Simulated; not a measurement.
A crystal relaxed with r2SCAN has space group P3m1 (No. 156) and a = 4.043 Å, c = 6.773 Å.

```csv
atom,site,x,y,z
Xx,1b,0.3333,0.6667,0.9905
Cd,1a,0.0000,0.0000,0.5183
Se,1b,0.3333,0.6667,0.3515
S,1a,0.0000,0.0000,0.8918
```

The r2SCAN gap is direct at Γ: 1.15 eV. The HSE06 gap is direct at Γ: 1.66 eV. PBE gives a direct gap of 0.66 eV at Γ. Meshes: r2SCAN 12×12×4, HSE06 6×6×4, PBE 12×12×4.

Question: Which element is Xx?
A. Hg
B. Zn
C. Mg

Answer: B. Xx is Zn: ZnCdSeS (P3m1) from a database of computed structures. Zn has 3 S at 2.43 Å and 1 Se at 2.45 Å; Cd has 1 S at 2.53 Å and 3 Se at 2.59 Å; Se has 1 Zn at 2.45 Å and 3 Cd at 2.59 Å; S has 3 Zn at 2.43 Å and 1 Cd at 2.53 Å.

Spin-unpolarised throughout; all numbers are computed.

Spin-orbit coupling is left out.

The meshes of the hybrids are coarse, so their gaps aren't converged to the digits shown.

Run times: 7 timed runs behind this (inputs of 4 atoms) took 14 s to 3.8 min of wall time each (median 32 s), on 2 threads of Arm Neoverse V1. The hosts were shared, and the program was a development build.
